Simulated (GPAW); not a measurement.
# BP (F-43m) in GPAW: settings compared

Aim: see how the results for BP move with the level of theory and the settings. Levels: r2SCAN, PBE, LDA. Tasks: equation of state, G0W0 quasiparticle levels.

All numbers are computed with GPAW 26.7.0; they aren't measurements. Logs are shortened: lines on timing, memory, paths and dates and some standing lists are left out, and cuts for length are marked. The log counts tension as positive stress, the text compression.

**1. The structure**

The structure is cubic, space group F-43m (No. 216). The conventional cell has a = 4.538 Å, b = 4.538 Å, c = 4.538 Å, α = 90.00°, β = 90.00°, γ = 90.00°. P (site symmetry -43m) has 4 B at 1.97 Å as nearest neighbours. B (site symmetry -43m) is surrounded by 4 P at 1.97 Å.

**2. Equation of state, r2SCAN**

run.py

```python
from ase import Atoms
from ase.eos import EquationOfState
from ase.io import Trajectory
from ase.units import GPa
from gpaw import GPAW, PW

atoms = Atoms(['P', 'B'],
              cell=[[0.0, 2.269, 2.269],
                    [2.269, 0.0, 2.269],
                    [2.269, 2.269, 0.0]],
              scaled_positions=[[0.75, 0.75, 0.75],
                                [0.0, 0.0, 0.0]],
              pbc=True)

traj = Trajectory('eos.traj', 'w')
volumes, energies = [], []
for x in [0.94, 0.96, 0.98, 1.0, 1.02, 1.04, 1.06]:
    a = atoms.copy()
    a.set_cell(atoms.cell * x**(1 / 3), scale_atoms=True)
    calc = GPAW(mode=PW(800),
                xc='MGGA_X_R2SCAN+MGGA_C_R2SCAN',
                kpts={'size': (10, 10, 10), 'gamma': True},
                occupations={'name': 'fermi-dirac', 'width': 0.05},
                nbands=11,
                convergence={'density': 1e-05, 'energy': 1e-05},
                maxiter=150,
                txt=f'eos-{x:.2f}.txt')
    a.calc = calc
    energies.append(a.get_potential_energy(force_consistent=True))
    volumes.append(a.get_volume())
    p = -a.get_stress()[:3].mean() / GPa
    calc.write(f'eos-{x:.2f}.gpw')
    traj.write(a)
    print(f'{x:.2f} {volumes[-1]:10.4f} A^3 {energies[-1]:14.6f} eV {p:9.3f} GPa', flush=True)

v0, e0, B = EquationOfState(volumes, energies, eos='birchmurnaghan').fit()
print(f'V0 = {v0:.4f} A^3, E0 = {e0:.6f} eV, B0 = {B / GPa:.2f} GPa')
```

Potentials or basis: GPAW PAW data sets (gpaw-data 1.2.1), pw.

Run with:

```console
$ OMP_NUM_THREADS=1 python run.py
```

Log:

```text
__  _  _
 | _ |_)|_||  |
 |__||  | ||/\| - 26.7.0

Input parameters:
  mode=PW(ecut=800.0),
  convergence={'density': 1e-05, 'energy': 1e-05},
  kpts=MonkhorstPack(size=(10, 10, 10), gamma=True),
  maxiter=150,
  nbands=11,
  occupations=Occupations(name='fermi-dirac', width=0.05),
  xc=XC(name='MGGA_X_R2SCAN+MGGA_C_R2SCAN')

Diagonalizing LCAO Hamiltonian
Converting LCAO to pw mode

                  P

       B

Atoms  # Å, Bohr magnetons
|   | symbol |        x |        y |        z |    initial magnetic moments |
|---|--------|----------|----------|----------|-----------------------------|
| 0 |      P | 3.334021 | 3.334021 | 3.334021 | ( 0.0000,  0.0000,  0.0000) |
| 1 |      B | 0.000000 | 0.000000 | 0.000000 | ( 0.0000,  0.0000,  0.0000) |

Unit cell  # Å
| periodic |        x |        y |        z |  lengths |    angles |
|----------|----------|----------|----------|----------|-----------|
|      yes | 0.000000 | 2.222681 | 2.222681 | 3.143345 | 60.000000 |
|      yes | 2.222681 | 0.000000 | 2.222681 | 3.143345 | 60.000000 |
|      yes | 2.222681 | 2.222681 | 0.000000 | 3.143345 | 60.000000 |

Number of symmetries: 24
Symmetry operations  # r_c * U_cc + t_c -> r_c
|    | kind |            matrix            |
|----|------|------------------------------|
|  0 |  E   |  1, 0, 0,  0, 1, 0,  0, 0, 1 |
|  1 |  σ   |  1, 0, 0,  0, 0, 1,  0, 1, 0 |
|  2 |  σ   |  1, 0,-1,  0, 1,-1,  0, 0,-1 |
|  3 |  C3  |  1, 0,-1,  0, 0,-1,  0, 1,-1 |
|  4 |  C3  |  1,-1, 0,  0,-1, 1,  0,-1, 0 |
|  5 |  σ   |  1,-1, 0,  0,-1, 0,  0,-1, 1 |
|  6 |  σ   |  0, 1, 0,  1, 0, 0,  0, 0, 1 |
|  7 |  C3  |  0, 1, 0,  0, 0, 1,  1, 0, 0 |
|  8 |  C2  |  0, 1,-1,  1, 0,-1,  0, 0,-1 |
|  9 |  S4  |  0, 1,-1,  0, 0,-1,  1, 0,-1 |
| 10 |  C3  |  0, 0, 1,  1, 0, 0,  0, 1, 0 |
| 11 |  σ   |  0, 0, 1,  0, 1, 0,  1, 0, 0 |
| 12 |  S4  |  0, 0,-1,  1, 0,-1,  0, 1,-1 |
| 13 |  C3  |  0, 0,-1,  0, 1,-1,  1, 0,-1 |
| 14 |  S4  |  0,-1, 1,  1,-1, 0,  0,-1, 0 |
| 15 |  C2  |  0,-1, 1,  0,-1, 0,  1,-1, 0 |
| 16 |  C3  |  0,-1, 0,  1,-1, 0,  0,-1, 1 |
| 17 |  S4  |  0,-1, 0,  0,-1, 1,  1,-1, 0 |
| 18 |  S4  | -1, 1, 0, -1, 0, 1, -1, 0, 0 |
| 19 |  C3  | -1, 1, 0, -1, 0, 0, -1, 0, 1 |
| 20 |  C3  | -1, 0, 1, -1, 1, 0, -1, 0, 0 |
| 21 |  S4  | -1, 0, 1, -1, 0, 0, -1, 1, 0 |
| 22 |  σ   | -1, 0, 0, -1, 1, 0, -1, 0, 1 |
| 23 |  C2  | -1, 0, 0, -1, 0, 1, -1, 1, 0 |

BZ-sampling:
  Number of BZ points: 1000
  Number of IBZ points: 47

  Monkhorst-Pack size: [10, 10, 10]
  Monkhorst-Pack shift: [0.05, 0.05, 0.05]

K-points  # in reciprocal-cell coordinates
|     |                                coordinates |     weight |
|-----|--------------------------------------------|------------|
|   0 | (  0.00000000,   0.00000000,   0.00000000) | 0.00100000 |
|   1 | (  0.10000000,   0.10000000,   0.00000000) | 0.00600000 |
|   2 | (  0.10000000,   0.10000000,   0.10000000) | 0.00800000 |
|   3 | (  0.20000000,   0.10000000,   0.10000000) | 0.01200000 |
|   4 | (  0.20000000,   0.20000000,   0.00000000) | 0.00600000 |
|   5 | (  0.20000000,   0.20000000,   0.10000000) | 0.02400000 |
|   6 | (  0.20000000,   0.20000000,   0.20000000) | 0.00800000 |
|   7 | (  0.30000000,   0.20000000,   0.10000000) | 0.02400000 |
|   8 | (  0.30000000,   0.20000000,   0.20000000) | 0.02400000 |
|   9 | (  0.30000000,   0.30000000,   0.00000000) | 0.00600000 |
| ... |                                            |            |
|  46 | (  0.50000000,   0.50000000,   0.50000000) | 0.00400000 |

Plane wave coefficients: 1158
Cutoff: 800.0 eV

Spin-components: 1 (collinear spins)
Bands:           11
Projectors:      10
Spin-degeneracy: 2
Datatype:        complex128

Parallelization:
  kpt:    1
  domain: 1
  band:   1

Density:
  Valence electrons: 8.0
  Components: 1
  Grid points: [21 21 21]
  Charge: 0.0  # |e|

Potential:
  Grid points: [21 21 21]

species:
  P:
    name:    Phosphorus
    Z:       15.0
    valence: 5
    core:    10
    charge:  0.0  # [|e|]
    compensation charges:
      type: gauss
      rc: 0.30  # [Å]
      lmax: 2
    cutoffs:
      filter: 1.69  # [Å]
      core: 1.81  # [Å]
    projectors
    | kind |    occ | energy [eV] | rcut [Å] |
    |------|--------|-------------|----------|
    |   3s |  2.000 |     -13.968 |    0.953 |
    |   3p |  3.000 |      -5.506 |    0.953 |
    |    s |        |      13.244 |    0.953 |
    |    p |        |      21.705 |    0.953 |
    |    d |        |       0.000 |    0.953 |

    Using partial waves for P as LCAO basis

  B:
    name:    Boron
    Z:       5.0
    valence: 3
    core:    2
    charge:  0.0  # [|e|]
    compensation charges:
      type: gauss
      rc: 0.20  # [Å]
      lmax: 2
    cutoffs:
      filter: 1.14  # [Å]
      core: 1.38  # [Å]
    projectors
    | kind |    occ | energy [eV] | rcut [Å] |
    |------|--------|-------------|----------|
    |   2s |  2.000 |      -9.443 |    0.635 |
    |   2p |  1.000 |      -3.606 |    0.635 |
    |    s |        |      17.768 |    0.635 |
    |    p |        |      23.605 |    0.635 |
    |    d |        |       0.000 |    0.635 |

    Using partial waves for B as LCAO basis

Reference energy: -9972.403226  # eV

eigensolver:
  PPCG
  Converge bands: occupied
  niter=2

density mixing:
  MSR1-Mixer
  Pratt-step length: 0.05
  Maximum mixing coefficient: 0.75
  Old densities: 10
  SVD Regularization: 0.005
  Good broyden scale: 1.0
  Trust region scale: 1.0
  Backstep threshold: 4.0
  History deletion threshold: 6.0
  Fourier metric: weight=20.0, sigma=0.015

occupation numbers:
  Fermi-Dirac:
    width: 0.0500  # eV

poisson solver:
  ecut: 6400.0  # eV

xc functional:
  name: MGGA_X_R2SCAN+MGGA_C_R2SCAN with 2 nearest neighbor stencil

convergence criteria:
- Maximum integral of absolute [dens]ity change: 1e-05 electrons / valence electron
- Maximum [total energy] change in last 3 cyles: 1e-05 eV / valence electron
- Maximum integral of absolute [eigenst]ate change: 4e-08 eV^2 / valence electron
maximum number of iterations: 150

SCF iterations
|iter     | |      energy | eigst |  dens |
|---------|-|-------------|-------|-------|
|iter:   1| |  -18.861968 | +0.13 |       |
|iter:   2| |  -17.395514 | -1.42 | -0.70 |
|iter:   3| |  -17.123257 | -1.67 | -0.74 |
|iter:   4| |  -17.075747 | -2.11 | -1.21 |
|iter:   5| |  -17.076995 | -3.49 | -2.01 |
|iter:   6| |  -17.077151 | -4.45 | -2.58 |
|iter:   7| |  -17.077180 | -5.18 | -3.07 |
|iter:   8| |  -17.077181c| -6.87 | -4.09 |
|iter:   9| |  -17.077181c| -7.97c| -4.63 |
|iter:  10| |  -17.077181c| -8.62c| -5.44c|

Converged in 10 steps
Energy contributions relative to reference atoms: (reference = -9972.403226)

Energy contributions:
  Kinetic:          15.303883
  Coulomb:         -12.351026
  Zero:             -0.052192
  External:          0.000000
  Xc:              -19.977845
  Entropy:          -0.000000
  Spinorbit:         0.000000
  ----------------------------
  Free energy:     -17.077181
  Extrapolated:    -17.077181

dipole moment: (-3.191392, -3.191392, -3.191392)  # |e|*Ang

Fermi level: 9.616
Eigenvalues  # (at kpt = [0.000, 0.000, 0.000])
| band index |      eig [eV] | occ [0-2] |
|------------|---------------|-----------|
|          0 |        -7.894 |     2.000 |
|          1 |         8.970 |     2.000 |
|          2 |         8.970 |     2.000 |
|          3 |         8.970 |     2.000 |
|          4 |        12.666 |     0.000 |
|          5 |        12.666 |     0.000 |
|          6 |        12.666 |     0.000 |
|          7 |        17.954 |     0.000 |
|          8 |        21.647 |     0.000 |
|          9 |        21.647 |     0.000 |
|         10 |        21.937 |     0.000 |

Gap: 1.336 eV
Transition (v -> c):
  (s=0, k=0, n=3, [0.00, 0.00, 0.00]) -> (s=0, k=24, n=4, [0.40, 0.40, 0.00])
Direct/indirect transitions are different
Direct gap: 3.697 eV
Transition at: (s=0, k=0, n=3, [0.00, 0.00, 0.00])

Stress tensor  # eV/Ang^3
|         x |         y |         z |
|-----------|-----------|-----------|
| -0.074255 | -0.000000 | -0.000000 |
| -0.000000 | -0.074255 |  0.000000 |
| -0.000000 |  0.000000 | -0.074255 |

# Writing to eos-0.94.gpw (mode='')
```

Wall time 6.4 min (1 thread of Intel Xeon Platinum 8259CL at 2.50GHz (Skylake/Cascade Lake), shared host); peak memory 0.52 GiB.

Results:

- Equilibrium volume: 11.70 Å³/atom (rough: see the caveat)
- Bulk modulus: 169 GPa (rough)

Energy against volume, from the lowest point:
| volume (Å³/atom) | energy (meV/atom) |
| --- | --- |
| 10.981 | 25.60 |
| 11.214 | 11.24 |
| 11.448 | 2.88 |
| 11.682 | 0.00 |
| 11.915 | 2.09 |
| 12.149 | 8.68 |
| 12.383 | 19.39 |

Caveat: the PAW data sets were made with another functional, which shifts forces and pressure a little.

(Part 1 of 2 ends here.)
